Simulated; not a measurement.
BaPbO3:

```
CELL_PARAMETERS angstrom
4.36222 0.00000 0.00000
0.00000 4.36222 0.00000
0.00000 0.00000 4.36222
ATOMIC_POSITIONS crystal
Pb 0.00000 0.00000 0.00000
Ba 0.50000 0.50000 0.50000
O 0.50000 0.00000 0.00000
O 0.00000 0.00000 0.50000
O 0.00000 0.50000 0.00000
```

The cell comes from a database or a generator and needn't be the stable form of this composition.

Base run:

| Quantity | Value |
| --- | --- |
| Program | unnamed code |
| Functional | LDA |
| Potentials or basis | built-in PAW |
| Cutoff | 420 eV (not typed: the program's choice for these potentials) |
| k mesh | 6 × 6 × 6 |
| Occupations | fermi-dirac, width 0.05 eV |
| Spin | no spin polarisation |

Its results: band gap on the k mesh none (metal or under the smearing width); pressure -8.9 GPa.

The run is repeated on the same cell with these changes: functional from LDA to r2SCAN; cutoff from 420 eV (not typed: the program's choice for these potentials) to 500 eV (not typed: the program's choice for these potentials). What comes out?

Band gap on the k mesh none (metal or under the smearing width); pressure -5.2 GPa.

Caveats: spin-orbit coupling is left out, which moves the levels of the heavy elements; the PAW data sets come from PBE, with cores solved anew for the run's functional, which leaves a small shift of forces and pressure.

Wall time of the runs with 5 atoms in the input: LDA band structure, 11 s; r2SCAN band structure, 14 s. They ran on 2 threads of Intel Xeon at 2.5 GHz (Skylake/Cascade Lake). Launch command: `dft run input.yaml --threads 2 --pin off --max-ram 5632MiB --backend cpu --events-out ev --progress --plain --runs-dir out`. This isn't a like-for-like benchmark. The hosts were shared, and the program was a development build.
